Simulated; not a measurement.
# CuCl: stress in a strained cell

CuCl is deformed so: zz strain of -1 %. What stress and forces result, by LAPW, PAW and all-electron datasets made for the crystal?

Program: an electronic-structure code. Level of theory: DFT PBEsol, scalar-relativistic. These are calculated values, not measurements.

### 1 The system as given

It takes space group P6_3mc (No. 186, hexagonal). The conventional cell has a = 3.910 Å, b = 3.910 Å, c = 6.420 Å, α = 90.00°, β = 90.00°, γ = 120.00°. Cu (site symmetry 3m) has 4 Cl at 2.38 to 2.47 Å as nearest neighbours. Around Cl (site symmetry 3m) lie 4 Cu at 2.38 to 2.47 Å.

As a file:

```cif
data_structure
_symmetry_space_group_name_H-M 'P 1'
_symmetry_Int_Tables_number 1
_cell_length_a 3.9100
_cell_length_b 3.9100
_cell_length_c 6.4200
_cell_angle_alpha 90.000
_cell_angle_beta 90.000
_cell_angle_gamma 120.000
_cell_volume 85.00
loop_
_atom_site_label
_atom_site_type_symbol
_atom_site_fract_x
_atom_site_fract_y
_atom_site_fract_z
_atom_site_occupancy
Cu1 Cu 0.33333 0.66667 0.00000 1
Cu2 Cu 0.66667 0.33333 0.50000 1
Cl1 Cl 0.33333 0.66667 0.38500 1
Cl2 Cl 0.66667 0.33333 0.88500 1
```

Atoms are numbered in the order of the input: Cu1, Cu2, Cl3, Cl4.

### 2 The deformed structure

Space group P6_3mc before, P6_3mc after.

### 3 LAPW, all electrons

Input file input.yaml:

```yaml
crystal:
  lattice:
    - [3.9100002906, 0.0, 0.0]
    - [-1.9550001453, 3.3861595805, 0.0]
    - [0.0, 0.0, 6.3558]
  atoms:
    - { symbol: Cu, position: [0.3333333333, 0.6666666667, 0.0] }
    - { symbol: Cu, position: [0.6666666667, 0.3333333333, 0.5] }
    - { symbol: Cl, position: [0.3333333333, 0.6666666667, 0.385] }
    - { symbol: Cl, position: [0.6666666667, 0.3333333333, 0.885] }
kpoints:
  mp_grid: { grid: [12, 12, 7] }
  band_path:
    path:
      - [0.0, 0.0, 0.0]
      - [0.5, 0.0, 0.0]
      - [0.3333333333, 0.3333333333, 0.0]
      - [0.0, 0.0, 0.0]
      - [0.0, 0.0, 0.5]
      - [0.5, 0.0, 0.5]
      - [0.3333333333, 0.3333333333, 0.5]
      - [0.0, 0.0, 0.5]
      - [0.5, 0.0, 0.5]
    npoints: 5
scf:
  occupations: { method: fermi_dirac, width: 0.03 }
hamiltonian:
  xc: pbesol
  pseudopotentials: { kind: all_electron, lapw: { basis_error: 0.001 } }
output:
  forces: true
  stress: true
  eigenvalues: true
```

The run is started by

```
$ dft run input.yaml --threads 1 --pin off --max-ram 6144MiB --backend cpu --events-out ev --progress --plain --runs-dir out
```

The log of the run, cut to the lines that bear on the results:

```text
LAPW: plane waves up to 8.544 Å⁻¹, error target 1.0e-3 eV per atom; small_component_spin mean_spin; Cl in spheres of 1.063 Å, 15 of its electrons in bands, Dirac shells []; Cu in spheres of 1.310 Å, 19 of its electrons in bands, Dirac shells []
[...]
Pseudopotentials: kind: all_electron
Pseudopotential: Cu, LAPW, valence charge 19, Koelling and Harmon's equation, gaussian nucleus
Pseudopotential: Cl, LAPW, valence charge 15, Koelling and Harmon's equation, gaussian nucleus
Functional definition: PBEsol
[...]
Crystal: 4 atoms, lattice volume = 84.150 Å³
Basis set: ecut = 278.1085087962039 eV, 893 PW (Γ), exchange–correlation at level 2
Bands: 41, of which v1, the nominal top of the filled ones, is band 34 counted from 1 (33 counted from 0)
Symmetry: 12 space group operations
Space group: P63mc (ITA 186), of the structure as read, at distance tolerance 4.4e-5 Å
k-points: 76 of 1008 (time reversal used)
[...]
SCF iter   1: F=—  HF=-115076.194562 eV  |F-HF|=—  |Δ(HF+E_count)|=         —  Δρ=2.20e-2  dr2=5.91e-1  ethr=8.66e-4  ⟨swp⟩=2.0  Hψ=21178  notcnv=0
[...]
the basis was enlarged: its passes take 259.6 KiB over the memory plan, 1 of 1 planned eigensolver slots
[...]
SCF iter  10: F=-115075.763485 eV  HF=-115075.763485 eV  |F-HF|=6.78e-9  |Δ(HF+E_count)|=   3.05e-8  Δρ=2.95e-6  dr2=9.53e-9  ethr=1.84e-10  ⟨swp⟩=3.0  Hψ=9312  notcnv=0
[...]
NSCF: frozen V_eff on 41 k-points
SCF converged after 10 iterations
Free energy (F): -115075.763485 eV
[...]
E sigma→0 (E₀):  -115075.763482 eV
Entropy (-TS):   -0.000007 eV (-0.002 meV/atom)
Fermi energy:    7.005059 eV
[...]
--- Forces (eV/Å), atoms counted from 1 ---
  atom   1  Cu    -0.00000000     0.00000000     0.03339276
  atom   2  Cu     0.00000000    -0.00000000     0.03339276
  atom   3  Cl     0.00000000     0.00000000    -0.03338790
  atom   4  Cl     0.00000000    -0.00000000    -0.03338790
[...]
--- Stress (GPa, compression-positive) ---
       -5.699483      -0.000000       0.000000
        0.000000      -5.699483       0.000000
        0.000000       0.000000      -5.508326
  P = ⅓ Tr σ = -5.6358 GPa (-56.358 kbar)
--- Band table (eV; the first three rows and the last of 76) ---
[...]
```

It took 1.7 min on 1 thread of Intel Xeon Platinum 8488C (Sapphire Rapids), shared host; peak memory 0.64 GiB.

Result: pressure -5.64 GPa; gap 0.35 eV, direct at Γ; largest force 0.033 eV/Å.

### 4 PAW on the default files

Input file input.yaml:

```yaml
crystal:
  lattice:
    - [3.9100002906, 0.0, 0.0]
    - [-1.9550001453, 3.3861595805, 0.0]
    - [0.0, 0.0, 6.3558]
  atoms:
    - { symbol: Cu, position: [0.3333333333, 0.6666666667, 0.0] }
    - { symbol: Cu, position: [0.6666666667, 0.3333333333, 0.5] }
    - { symbol: Cl, position: [0.3333333333, 0.6666666667, 0.385] }
    - { symbol: Cl, position: [0.6666666667, 0.3333333333, 0.885] }
kpoints:
  mp_grid: { grid: [12, 12, 7] }
scf:
  occupations: { method: fermi_dirac, width: 0.03 }
hamiltonian:
  xc: pbesol
  pseudopotentials: { kind: paw }
output:
  forces: true
  stress: true
  eigenvalues: true
  efg: { contact_densities: true }
  write_density: true
  write_potential: true
  elf: true
  volumetric_format: npy
```

The run is started by

```
$ dft run input.yaml --threads 1 --pin off --max-ram 6144MiB --backend cpu --events-out ev --progress --plain --runs-dir out
```

The log of the run, cut to the lines that bear on the results:

```text
[...]
Pseudopotentials: kind: paw
Pseudopotential: Cu, paw, valence charge 19, recommended cutoff 420 eV (normal)
Pseudopotential: Cl, paw, valence charge 7, recommended cutoff 420 eV (normal)
[... 1 set-up line as earlier in the session ...]
[...]
Crystal: 4 atoms, lattice volume = 84.150 Å³
Basis set: ecut = 420 eV, 1665 PW (Γ), exchange–correlation on 54×54×90 points (8 copies of the dense FFT grid, shifted against one another)
Bands: 32, of which v1, the nominal top of the filled ones, is band 26 counted from 1 (25 counted from 0)
[... 2 set-up lines as earlier in the session ...]
k-points: 76 of 1008 (time reversal used)
[...]
SCF iter   1: F=—  HF=-15300.432568 eV  |F-HF|=—  |Δ(HF+E_count)|=         —  Δρ=9.77e-3  dr2=5.45e-2  ethr=1.77e-3  ⟨swp⟩=6.4  Hψ=10454  notcnv=0  defer=2
[...]
--- Stress (GPa, compression-positive) ---
       -5.721885       0.000000       0.000000
        0.000000      -5.721885       0.000000
        0.000000       0.000000      -5.533453
  P = ⅓ Tr σ = -5.6591 GPa (-56.591 kbar)
--- PAW observables at the nuclei: V_zz in 10²¹ V/m², potentials from the cell's mean, atoms counted from 1 ---
  atom   1  Cu V_zz =    +0.715813   η = 0.0000   by run symmetry: allowed
            electrostatic potential = -3753.179250 V   contact ρ = 147228.309053 e/Å³
  atom   2  Cu V_zz =    +0.715813   η = 0.0000   by run symmetry: allowed
            electrostatic potential = -3753.179250 V   contact ρ = 147228.309053 e/Å³
  atom   3  Cl V_zz =    -1.051261   η = 0.0000   by run symmetry: allowed
            electrostatic potential = -1773.600289 V   contact ρ = 24017.751555 e/Å³
  atom   4  Cl V_zz =    -1.051261   η = 0.0000   by run symmetry: allowed
            electrostatic potential = -1773.600289 V   contact ρ = 24017.751555 e/Å³
--- Band table (eV; the first three rows and the last of 76) ---
[...]
```

Wall time 18 s (1 thread of Intel Xeon Platinum 8488C (Sapphire Rapids), shared host); peak memory 0.5 GiB.

This run gives: pressure -5.66 GPa; gap on the k mesh 0.35 eV; largest force 0.034 eV/Å; Vzz Cu1 0.72 (η = 0.00), Cl3 -1.05 (η = 0.00) (10²¹ V/m²).

Density in a lattice plane of the grid's cell (edges 3.91 and 6.36 Å, at 0.333 of the third edge), which holds Cu and Cl.

Ten even steps from '0' (0.02 e/Å³) to '9' (58.27 e/Å³):
```
00000000000000
00000000000000
00000000000000
00000000000000
00000000000000
00000000000000
00000000000000
00000000000000
00000000143100
00000000398200
00000000143100
00000000000000
00000000000000
00000000000000
00000000000000
00000000000000
00000000000000
00000000000000
00000000000000
00000000000000
```
Columns run along the first of these edges and rows up along the second, over one cell in 14 and 20 even steps from the bottom left corner. Atoms in the plane (fractional): Cu at (0.67, 0.50), Cl at (0.67, 0.89).

ELF in the same plane.

Ten even steps from '0' (0.02) to '9' (0.89):
```
21111489978997
41112589734898
41002589856898
31001589999997
10000268999974
00000123444431
00000011111110
00000111222111
11221112466311
13442112699421
25664211466311
46775311222111
46776311111112
35665311111111
13332100000000
01111000000000
00000000000000
01111012344311
11111136788752
11111269999984
```
Columns run along the first of these edges and rows up along the second, over one cell in 14 and 20 even steps from the bottom left corner. Atoms in the plane (fractional): Cu at (0.67, 0.50), Cl at (0.67, 0.89).

Both are smooth fields of the valence electrons: close to the nuclei they are not physical.

Outside the cores ELF peaks at 0.88 in the shell around Cl, 0.7 Å from Cl.

### 5 All-electron PAW on datasets made for the crystal

Changes to input.yaml since step 4:

```diff
@@ -16,3 +16,3 @@
   xc: pbesol
-  pseudopotentials: { kind: paw }
+  pseudopotentials: { kind: all_electron, datasets: crystal }
 output:
@@ -22,5 +22 @@
   efg: { contact_densities: true }
-  write_density: true
-  write_potential: true
-  elf: true
-  volumetric_format: npy
```

The run is started by

```
$ dft run input.yaml --threads 1 --pin off --max-ram 6144MiB --backend cpu --events-out ev --progress --plain --runs-dir out
```

The log of the run:

```text
hamiltonian.pseudopotentials.datasets: crystal makes datasets for this crystal and solves the spheres of its atoms anew in each pass: cutoff 280.0 eV, the density's 1120.0 eV; for an error of 0.50 meV an atom under PBE, 2.0 meV for the cell; an energy difference from a run of another recipe may be off by several times the error for the cell, under r2SCAN by more, where some 0.1 meV an atom stays at smaller errors; Cl in spheres of 1.101 Å, 7 of its electrons in bands; Cu in spheres of 1.265 Å, 11 of its electrons in bands, 8 on its site; only band paths and densities of states list, in semicore columns, the levels of the semicore shells that are solved separately: 3s of Cu, 3p of Cu
Engine: dft
[... 1 set-up line as earlier in the session ...]
Pseudopotential: Cu, paw, valence charge 19, recommended cutoff 280 eV (normal), Koelling and Harmon's equation, gaussian nucleus
Pseudopotential: Cl, paw, valence charge 7, recommended cutoff 280 eV (normal), Koelling and Harmon's equation, gaussian nucleus
[... 1 set-up line as earlier in the session ...]
  exchange = pbesol_x
  correlation = pbesol_c
Crystal: 4 atoms, lattice volume = 84.150 Å³
Basis set: ecut = 280 eV, 917 PW (Γ), exchange–correlation on 48×48×72 points (8 copies of the dense FFT grid, shifted against one another)
Bands: 22, of which v1, the nominal top of the filled ones, is band 18 counted from 1 (17 counted from 0)
[... 2 set-up lines as earlier in the session ...]
k-points: 76 of 1008 (time reversal used)
Non-local potential: Cu, projectors of the file, l = 0: 1, l = 1: 1, l = 2: 2
Non-local potential: Cl, projectors of the file, l = 0: 1, l = 1: 1, l = 2: 2
PAW form: soft (Blöchl's): semilocal exchange-correlation on the pseudo side does not see the compensation charge
PAW one-centre angular grid: Cu, 590 points (default); XC on its mesh's 1897 points in the sphere
PAW one-centre angular grid: Cl, 110 points (default); XC on its mesh's 1907 points in the sphere
Initial density: superposition of atomic densities (neutral atoms: chi_scale 0, normalization atom)
Initial wavefunctions: pseudopotential atomic-orbital guess
Functional: x = pbesol(κ = 0.804, μ = 0.12345679012345678), c = pbesol(β = 0.046)
iter 1 solved again at ethr=4.89e-3 eV; its pass at ethr=1.00e-1 eV (dr2=1.76e0 eV) is discarded
SCF iter   1: F=—  HF=-115076.097072 eV  |F-HF|=—  |Δ(HF+E_count)|=         —  Δρ=4.02e-2  dr2=1.65e0  ethr=4.89e-3  ⟨swp⟩=3.5  Hψ=8819  notcnv=0
preconditioner: auto → Resta (q_TF=auto, 2.368 Å⁻¹)  ε∞=10.1  [insulator: Δε(μ)=0.099 eV  Ē_g=8.064 eV  σ=0.030 eV  W_gap=0.63  n_scr=22 (ndim 8)  ℏωp=24.3 eV  f_vac=0.036  D(μ)=0.24/eV (n_scr^D=0)  ε∞_Penn≈10.1]
SCF iter   2: F=—  HF=-115076.007760 eV  |F-HF|=—  |Δ(HF+E_count)|=   8.93e-2  Δρ=1.87e-2  dr2=2.03e-1  ethr=4.57e-3  ⟨swp⟩=3.8  Hψ=4479  notcnv=0  defer=2
SCF iter   3: F=—  HF=-115075.794017 eV  |F-HF|=—  |Δ(HF+E_count)|=   2.14e-1  Δρ=1.35e-2  dr2=1.73e-1  ethr=5.63e-4  ⟨swp⟩=4.1  Hψ=4816  notcnv=0  defer=1
iter 4 solved again at ethr=4.16e-5 eV; its pass at ethr=4.82e-4 eV (dr2=1.50e-2 eV) is discarded
SCF iter   4: F=—  HF=-115075.762010 eV  |F-HF|=—  |Δ(HF+E_count)|=   3.20e-2  Δρ=4.06e-3  dr2=1.45e-2  ethr=4.16e-5  ⟨swp⟩=2.7  Hψ=7426  notcnv=0  defer=14
SCF iter   5: F=—  HF=-115075.762873 eV  |F-HF|=—  |Δ(HF+E_count)|=   8.64e-4  Δρ=2.50e-3  dr2=4.37e-3  ethr=4.03e-5  ⟨swp⟩=3.1  Hψ=3854  notcnv=0  defer=1
SCF iter   6: F=—  HF=-115075.764712 eV  |F-HF|=—  |Δ(HF+E_count)|=   1.84e-3  Δρ=1.26e-3  dr2=1.34e-3  ethr=1.21e-5  ⟨swp⟩=2.1  Hψ=3248  notcnv=0
SCF iter   7: F=—  HF=-115075.764769 eV  |F-HF|=—  |Δ(HF+E_count)|=   5.72e-5  Δρ=2.13e-4  dr2=5.70e-5  ethr=3.72e-6  ⟨swp⟩=3.0  Hψ=4351  notcnv=0  defer=1
SCF iter   8: F=—  HF=-115075.764869 eV  |F-HF|=—  |Δ(HF+E_count)|=   9.98e-5  Δρ=1.38e-4  dr2=1.54e-5  ethr=1.58e-7  ⟨swp⟩=3.1  Hψ=4061  notcnv=0  defer=1
SCF iter   9: F=—  HF=-115075.764874 eV  |F-HF|=—  |Δ(HF+E_count)|=   5.67e-6  Δρ=4.55e-5  dr2=1.94e-6  ethr=4.29e-8  ⟨swp⟩=3.0  Hψ=3423  notcnv=0
SCF iter  10: F=—  HF=-115075.764876 eV  |F-HF|=—  |Δ(HF+E_count)|=   1.93e-6  Δρ=1.21e-5  dr2=1.76e-7  ethr=5.40e-9  ⟨swp⟩=4.0  Hψ=4460  notcnv=0
SCF iter  11: F=-115075.764876 eV  HF=-115075.764876 eV  |F-HF|=7.04e-9  |Δ(HF+E_count)|=   3.25e-8  Δρ=3.59e-6  dr2=1.22e-8  ethr=4.88e-10  ⟨swp⟩=3.0  Hψ=3867  notcnv=0
SCF 1 converged in 11 iterations: F = -115075.764877 eV  dr2 = 1.22e-8
  Residual-converged pass: ⟨swp⟩=4.0  Hψ=4573  notcnv=0  max |occ|·‖R‖ = 6.6e-6 eV (tolerance 6.7e-6 eV)  dr2=1.21e-8  dr2_onsite=1.15e-8  max |Δocc| = 4.8e-11
SCF converged after 11 iterations
Free energy (F): -115075.764877 eV
Harris-Foulkes:  -115075.764877 eV  (|F-HF|=7.04e-9)
Internal energy: -115075.764870 eV  (E = F + TS)
E sigma→0 (E₀):  -115075.764873 eV
Entropy (-TS):   -0.000007 eV (-0.002 meV/atom)
Past the cutoff: the bands carry plane waves up to 1.75 times it, of which those up to 1.5 times it add -0.000353 eV an atom, each by itself; the spheres take 0.000391 eV an atom off the energy for waves past 1.75 times it
By the cutoff:   a pressure is off by up to 0.008 GPa (1.2 times the spheres' own share and the shells' term, over an atom's volume, and 0.004 GPa: a bound that held against runs at twice the plane waves)
Past the cutoffs: a stress includes 0.0024 GPa for waves and charges beyond them, in addition to the slope of what the spheres take
In the spheres:  the bands' charges fall short by 1.7e-7 e at most (sound up to 1e-3), those of shells solved beside the bands by 4.9e-8 e (sound up to 5e-4)
Fermi energy:    7.004952 eV
--- Per-component energies (eV) ---
  The terms above E_closure are by the made datasets' own strengths, without shells solved beside the bands.
--- Forces (eV/Å), atoms counted from 1 ---
  atom   1  Cu     0.00000000     0.00000000     0.03337597
  atom   2  Cu     0.00000000    -0.00000000     0.03337597
  atom   3  Cl     0.00000000    -0.00000000    -0.03337357
  atom   4  Cl     0.00000000     0.00000000    -0.03337357
  max |Σ_I F_I| component: 4.79e-6 eV/Å
--- Stress (GPa, compression-positive) ---
       -5.700929       0.000000      -0.000000
        0.000000      -5.700929      -0.000000
        0.000000      -0.000000      -5.509516
  P = ⅓ Tr σ = -5.6371 GPa (-56.371 kbar)
  It holds what live shells' own plane waves past their cutoff add
--- PAW observables at the nuclei: V_zz in 10²¹ V/m², potentials from the cell's mean, atoms counted from 1 ---
  atom   1  Cu V_zz =    +0.707940   η = 0.0000   by run symmetry: allowed
            electrostatic potential = -3751.702913 V   contact ρ = 147298.620354 e/Å³
  atom   2  Cu V_zz =    +0.707940   η = 0.0000   by run symmetry: allowed
            electrostatic potential = -3751.702913 V   contact ρ = 147298.620354 e/Å³
  atom   3  Cl V_zz =    -1.045367   η = 0.0000   by run symmetry: allowed
            electrostatic potential = -1772.253918 V   contact ρ = 24042.370173 e/Å³
  atom   4  Cl V_zz =    -1.045367   η = 0.0000   by run symmetry: allowed
            electrostatic potential = -1772.253918 V   contact ρ = 24042.370173 e/Å³
--- Band table (eV; the first three rows and the last of 76) ---
  k-point 0: bands = ["-9.9196", "-9.5257", "0.5457", "1.9942", "1.9942", "2.0554", "2.0554", "2.2460", "5.3437", "5.3437", "5.5306", "5.5306", "5.5946", "6.3515", "6.3515", "6.5854", "6.7961", "6.7961", "7.1493", "9.2200"]
  k-point 1: bands = ["-9.9012", "-9.5465", "0.6109", "1.9966", "1.9966", "2.0517", "2.0517", "2.1288", "5.3555", "5.3555", "5.5248", "5.5248", "5.6400", "6.3699", "6.3699", "6.4653", "6.7714", "6.7714", "7.4152", "9.2116"]
  k-point 2: bands = ["-9.8492", "-9.6039", "0.8001", "1.8306", "2.0036", "2.0036", "2.0417", "2.0417", "5.3874", "5.3874", "5.5061", "5.5061", "5.7634", "6.2891", "6.4242", "6.4242", "6.7035", "6.7035", "7.9517", "9.1542"]
  k-point 75: bands = ["-9.4293", "-9.4293", "0.7379", "0.7379", "1.3244", "1.4242", "2.1916", "2.1916", "5.2497", "5.2849", "5.5082", "5.5082", "5.7004", "5.7207", "5.7207", "5.7323", "6.0404", "6.0404", "10.9851", "10.9851"]
```

Wall time 39 s (1 thread of Intel Xeon Platinum 8488C (Sapphire Rapids), shared host); peak memory 1.1 GiB.

This run gives: pressure -5.64 GPa; gap on the k mesh 0.35 eV; largest force 0.033 eV/Å; Vzz Cu1 0.71 (η = 0.00), Cl3 -1.05 (η = 0.00) (10²¹ V/m²).

### 6 Stress and forces compared

Stress (GPa, compression positive):

```csv
method,xx,yy,zz,yz,xz,xy
LAPW,-5.70,-5.70,-5.51,0.00,0.00,0.00
PAW,-5.72,-5.72,-5.53,0.00,0.00,0.00
crystal datasets,-5.70,-5.70,-5.51,0.00,0.00,0.00
```

Forces (eV/Å):

```csv
atom,LAPW x,LAPW y,LAPW z,PAW x,PAW y,PAW z,crystal datasets x,crystal datasets y,crystal datasets z
Cu1,0.000,0.000,0.033,0.000,0.000,0.034,0.000,0.000,0.033
Cu2,0.000,0.000,0.033,0.000,0.000,0.034,0.000,0.000,0.033
Cl3,0.000,0.000,-0.033,0.000,0.000,-0.034,0.000,0.000,-0.033
Cl4,0.000,0.000,-0.033,0.000,0.000,-0.034,0.000,0.000,-0.033
```

```
          method  pressure (GPa)  gap on the k mesh (eV)  largest force (eV/Å)  Vzz Cu1 (10²¹ V/m²)  Vzz Cl3 (10²¹ V/m²)  SCF cycles, all passes
            LAPW           -5.64                    0.35                 0.033                    –                    –                      10
             PAW           -5.66                    0.35                 0.034                 0.72                -1.05                       8
crystal datasets           -5.64                    0.35                 0.033                 0.71                -1.05                      11
```

### 7 Outcome

```
                                 quantity                                              value
                                 pressure  LAPW -5.64, PAW -5.66, crystal datasets -5.64 GPa
largest shear or deviatoric stress (LAPW)                                           0.13 GPa
```

What this shows: The largest part of the stress beyond the pressure is 0.13 GPa in size, in the zz component; the atoms are carried along and not relaxed. No run of the undeformed cell stands beside it, so the pressure holds what the given cell had before the change. PAW: stress within 0.03 GPa of LAPW, forces within 1 meV/Å. Crystal datasets: stress within 0.01 GPa of LAPW, forces within 1 meV/Å.
